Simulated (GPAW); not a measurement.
MgS (Niningerite) in GPAW: the effect of target pressure

Crystal: MgS (Niningerite).

```
CELL_PARAMETERS angstrom
0.00000 2.60165 2.60165
2.60165 0.00000 2.60165
2.60165 2.60165 0.00000
ATOMIC_POSITIONS crystal
S 0.50000 0.50000 0.50000
Mg 0.00000 0.00000 0.00000
```

Alike in all runs:

| Item | Value |
| --- | --- |
| Program | GPAW 26.7.0 |
| Task | relaxation of cell and atoms |
| Functional | PBEsol |
| Potentials or basis | PAW data sets generated in the run's folder for this functional |
| Cutoff | 800 eV |
| Basis | pw |
| k mesh | 9 × 9 × 9 |
| Occupations | fermi-dirac, width 0.05 eV |
| Spin | no spin polarisation |

Each run relaxes the cell or the atoms first.

```csv
target pressure,target pressure,relaxed volume (Å³/atom),gap on the mesh (eV)
0 GPa,-,17.40,2.87
2 GPa,2 GPa,16.97,2.92
5 GPa,5 GPa,?,?
10 GPa,10 GPa,15.71,3.07
20 GPa,20 GPa,14.58,3.21
30 GPa,30 GPa,13.75,3.31
```

Question: What does the run with target pressure 5 GPa give?

Answer: Relaxed volume 16.45 Å³/atom; gap on the mesh 2.98 eV.

Worked out: In Murnaghan's law V^(-B') rises as a straight line in P. The other rows fit best with B' = 3.6, V0 = 17.39 Å³/atom and B0 = 81 GPa, which gives 16.45 Å³/atom at 5 GPa, against the run's 16.45. A parabola through the other rows of the gap on the mesh, of slope 0.0194 eV per GPa there, gives 2.98 eV, against the run's 2.98.

Caveats: the real-space grid changes only in steps as the cell moves; an odd mesh through Γ misses points on the zone boundary, where band edges often lie; the volume moved by over 15 % at a fixed basis, so the end points are rough (some runs).

Timing: 6 timed runs behind this (PBEsol cell relaxation; inputs of 2 atoms) took 24 to 41 s of wall time each (median 34 s), on one thread of Intel Xeon 6975P-C (Granite Rapids). The hosts were shared with other jobs, which can slow a run.
